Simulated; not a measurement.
**Structures of GaSb: which is lowest?**

Plane-wave DFT with scalar-relativistic PAW potentials, cutoff 420 eV, Γ-centred meshes chosen by cell and gap, Gaussian smearing with energies taken to zero width. Every cell was relaxed (cell and atoms) in a run of its own, within the symmetry of its start. Functional: PBEsol.

Relaxed structures (starts from databases or built by putting these elements on another compound's sites):
A. F-43m, 2 atoms in the computed cell, a = 6.111 Å; sites (symmetry × multiplicity) Ga -43m × 4, Sb -43m × 4; start: database
B. P6_3mc, 4 atoms in the computed cell, a = 4.305 Å, c = 7.101 Å; sites (symmetry × multiplicity) Ga 3m. × 2, Sb 3m. × 2; start: database

Q: Rank them by energy. Could pressure change the order?

A:
```tsv
structure	group	E − E(lowest) (meV/atom)	V (Å³/atom)	gap on mesh (eV)
A	F-43m	0.0	28.53	0.00
B	P6_3mc	11.7	28.49	0.00
```

A is lowest, 12 meV/atom under B. The two lowest differ in volume by under 3 %, too little for a first-order estimate of what pressure does to that pair (other pairs aren't weighed here); with rigid cells even 3 % in favour of the higher one would need about 2 GPa. Other structures may lie lower than all of these, and vibrations aren't counted.

Spin-orbit coupling is left out, which matters for the bands of heavy elements.

Cost: of two timed runs behind this (PBEsol cell relaxation; inputs of 2 to 4 atoms), the shorter took 7.9 s of wall time and the longer 38 s, on 4 threads of Arm Neoverse V1 or Arm Neoverse V2. Launch command of the longer: `dft run input.yaml --threads 4 --pin off --max-ram 11264MiB --backend cpu --events-out ev --progress --plain --runs-dir out`. The hosts were shared, and the program was a development build.
